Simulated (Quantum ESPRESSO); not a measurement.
Set up this calculation in Quantum ESPRESSO 7.5, as the native input.

| Quantity | Value |
| --- | --- |
| Task | band structure |
| Functional | PBEsol |
| Potentials or basis | GBRV 1.5 PBEsol |
| Cutoff | 612 eV |
| Density cutoff | 4898 eV |
| k mesh | 8 × 8 × 5 |
| Occupations | fermi-dirac, width 0.05 eV |
| Spin | no spin polarisation |
| Mixing beta | 0.5 |
| Most SCF iterations | 120 |
| SCF threshold | 6e-10 Ry |

Te2Pd (Merenskyite):

```
CELL_PARAMETERS angstrom
4.03650 0.00000 0.00000
-2.01825 3.49571 0.00000
0.00000 0.00000 5.12620
ATOMIC_POSITIONS crystal
Te 0.66667 0.33333 0.75000
Te 0.33333 0.66667 0.25000
Pd 0.00000 0.00000 0.00000
```

One way to write it, as run:

pw.in

```
&CONTROL
  calculation = 'scf'
  prefix = 'pwscf'
  outdir = './tmp'
  pseudo_dir = './pseudo'
  tprnfor = .true.
  tstress = .true.
  disk_io = 'low'
/
&SYSTEM
  ibrav = 0
  celldm(1) = 8
  nat = 3
  ntyp = 2
  ecutwfc = 45
  ecutrho = 360
  nbnd = 21
  occupations = 'smearing'
  smearing = 'fd'
  degauss = 0.00367493
/
&ELECTRONS
  conv_thr = 6d-10
  electron_maxstep = 120
  mixing_beta = 0.5
/
ATOMIC_SPECIES
Te   127.6000 te_pbesol_v1.uspp.F.UPF
Pd   106.4200 pd_pbesol_v1.4.uspp.F.UPF
CELL_PARAMETERS alat
  0.9534849377565   0.0000000000000   0.0000000000000
 -0.4767424688782   0.8257421782286   0.0000000000000
  0.0000000000000   0.0000000000000   1.2108892575071
ATOMIC_POSITIONS crystal
Te     0.6666666667    0.3333333333    0.7500000000
Te     0.3333333333    0.6666666667    0.2500000000
Pd     0.0000000000    0.0000000000    0.0000000000
K_POINTS automatic
8 8 5 0 0 0
```

bands.in

```
&CONTROL
  calculation = 'bands'
  prefix = 'pwscf'
  outdir = './tmp'
  pseudo_dir = './pseudo'
  disk_io = 'low'
  verbosity = 'high'
/
&SYSTEM
  ibrav = 0
  celldm(1) = 8
  nat = 3
  ntyp = 2
  ecutwfc = 45
  ecutrho = 360
  nbnd = 21
  occupations = 'smearing'
  smearing = 'fd'
  degauss = 0.00367493
/
&ELECTRONS
  conv_thr = 1d-08
  electron_maxstep = 120
  mixing_beta = 0.5
  diago_full_acc = .true.
  startingwfc = 'random'
/
ATOMIC_SPECIES
Te   127.6000 te_pbesol_v1.uspp.F.UPF
Pd   106.4200 pd_pbesol_v1.4.uspp.F.UPF
CELL_PARAMETERS alat
  0.9534849377565   0.0000000000000   0.0000000000000
 -0.4767424688782   0.8257421782286   0.0000000000000
  0.0000000000000   0.0000000000000   1.2108892575071
ATOMIC_POSITIONS crystal
Te     0.6666666667    0.3333333333    0.7500000000
Te     0.3333333333    0.6666666667    0.2500000000
Pd     0.0000000000    0.0000000000    0.0000000000
K_POINTS crystal
60
 0.0000000000  0.0000000000  0.0000000000 1
 0.0714285714  0.0000000000  0.0000000000 1
 0.1428571429  0.0000000000  0.0000000000 1
 0.2142857143  0.0000000000  0.0000000000 1
 0.2857142857  0.0000000000  0.0000000000 1
 0.3571428571  0.0000000000  0.0000000000 1
 0.4285714286  0.0000000000  0.0000000000 1
 0.5000000000  0.0000000000  0.0000000000 1
 0.4583333333  0.0833333333  0.0000000000 1
 0.4166666667  0.1666666667  0.0000000000 1
 0.3750000000  0.2500000000  0.0000000000 1
 0.3333333333  0.3333333333  0.0000000000 1
 0.2962962963  0.2962962963  0.0000000000 1
 0.2592592593  0.2592592593  0.0000000000 1
 0.2222222222  0.2222222222  0.0000000000 1
 0.1851851852  0.1851851852  0.0000000000 1
 0.1481481481  0.1481481481  0.0000000000 1
 0.1111111111  0.1111111111  0.0000000000 1
 0.0740740741  0.0740740741  0.0000000000 1
 0.0370370370  0.0370370370  0.0000000000 1
 0.0000000000  0.0000000000  0.0000000000 1
 0.0000000000  0.0000000000  0.1000000000 1
 0.0000000000  0.0000000000  0.2000000000 1
 0.0000000000  0.0000000000  0.3000000000 1
 0.0000000000  0.0000000000  0.4000000000 1
 0.0000000000  0.0000000000  0.5000000000 1
 0.0625000000  0.0000000000  0.5000000000 1
 0.1250000000  0.0000000000  0.5000000000 1
 0.1875000000  0.0000000000  0.5000000000 1
 0.2500000000  0.0000000000  0.5000000000 1
 0.3125000000  0.0000000000  0.5000000000 1
 0.3750000000  0.0000000000  0.5000000000 1
 0.4375000000  0.0000000000  0.5000000000 1
 0.5000000000  0.0000000000  0.5000000000 1
 0.4583333333  0.0833333333  0.5000000000 1
 0.4166666667  0.1666666667  0.5000000000 1
 0.3750000000  0.2500000000  0.5000000000 1
 0.3333333333  0.3333333333  0.5000000000 1
 0.3000000000  0.3000000000  0.5000000000 1
 0.2666666667  0.2666666667  0.5000000000 1
 0.2333333333  0.2333333333  0.5000000000 1
 0.2000000000  0.2000000000  0.5000000000 1
 0.1666666667  0.1666666667  0.5000000000 1
 0.1333333333  0.1333333333  0.5000000000 1
 0.1000000000  0.1000000000  0.5000000000 1
 0.0666666667  0.0666666667  0.5000000000 1
 0.0333333333  0.0333333333  0.5000000000 1
 0.0000000000  0.0000000000  0.5000000000 1
 0.5000000000  0.0000000000  0.5000000000 1
 0.5000000000  0.0000000000  0.4000000000 1
 0.5000000000  0.0000000000  0.3000000000 1
 0.5000000000  0.0000000000  0.2000000000 1
 0.5000000000  0.0000000000  0.1000000000 1
 0.5000000000  0.0000000000  0.0000000000 1
 0.3333333333  0.3333333333  0.0000000000 1
 0.3333333333  0.3333333333  0.1000000000 1
 0.3333333333  0.3333333333  0.2000000000 1
 0.3333333333  0.3333333333  0.3000000000 1
 0.3333333333  0.3333333333  0.4000000000 1
 0.3333333333  0.3333333333  0.5000000000 1
```

Potentials or basis: GBRV 1.5 PBEsol.

Command:

```bash
$ OMP_NUM_THREADS=1 mpirun -n 2 pw.x -nk 2 -in pw.in > pw.out
$ OMP_NUM_THREADS=1 mpirun -n 2 pw.x -nk 2 -in bands.in > bands.out
```

Results of the run:

| Item | Value |
| --- | --- |
| Pressure | 3.5 GPa |
| Largest force | 0.898 eV/Å |
| Band gap on the k mesh | none (metal or under the smearing width) |

Caveat: spin-orbit coupling is left out, which moves the levels of the heavy elements; the cell's inner coordinates are idealised or old, which leaves forces on the atoms.

Wall time 60 s on 2 MPI ranks on Arm Neoverse V2, with other jobs on the host, peak memory 0.34 GiB a rank.
